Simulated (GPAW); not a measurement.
Crystal: Sn.

```xyz
2
Lattice="0.0000 3.2333 3.2333 3.2333 0.0000 3.2333 3.2333 3.2333 0.0000" Properties=species:S:1:pos:R:3 pbc="T T T"
Sn    4.8500    4.8500    4.8500
Sn    3.2333    3.2333    3.2333
```

This isn't the form of Sn at room conditions, which is tetragonal (white tin).

* Program: GPAW 26.7.0
* Task: relaxation of cell and atoms
* Functional: SCAN
* Potentials or basis: GPAW PAW data sets (gpaw-data 1.2.1)
* Cutoff: 600 eV
* Basis: pw
* k mesh: 6 × 6 × 6
* Occupations: fermi-dirac, width 0.05 eV
* Spin: no spin polarisation

At the start: pressure 1.6 GPa; volume 33.80 Å³/atom.

Problem. Where does the relaxation end?

Solution. Over 3 steps the energy falls by 6.0 meV/atom and the volume is 34.96 Å³/atom (+3.4 %); space group Fd-3m (No. 227, to 0.05 Å).

Step by step:
| step | energy change (eV) | largest force (eV/Å) | pressure (GPa) | volume (Å³) |
| --- | --- | --- | --- | --- |
| 1 | 0.0000 | 0.0000 | 1.60 | 67.61 |
| 2 | -0.0044 | 0.0000 | 1.25 | 68.10 |
| 3 | -0.0119 | 0.0000 | 0.06 | 69.92 |

Final structure:
```
CELL_PARAMETERS angstrom
0.00000 3.26981 3.26981
3.26981 0.00000 3.26981
3.26981 3.26981 0.00000
ATOMIC_POSITIONS crystal
Sn 0.75000 0.75000 0.75000
Sn 0.50000 0.50000 0.50000
```

Caveat: the real-space grid changes only in steps as the cell moves; the PAW data sets were made with another functional, which shifts forces and pressure a little.

The SCAN cell relaxation behind this (2 atoms in its input) took 2.7 min (wall time) on one thread of Intel Xeon 6975P-C (Granite Rapids). The host was shared, so the time is rough.
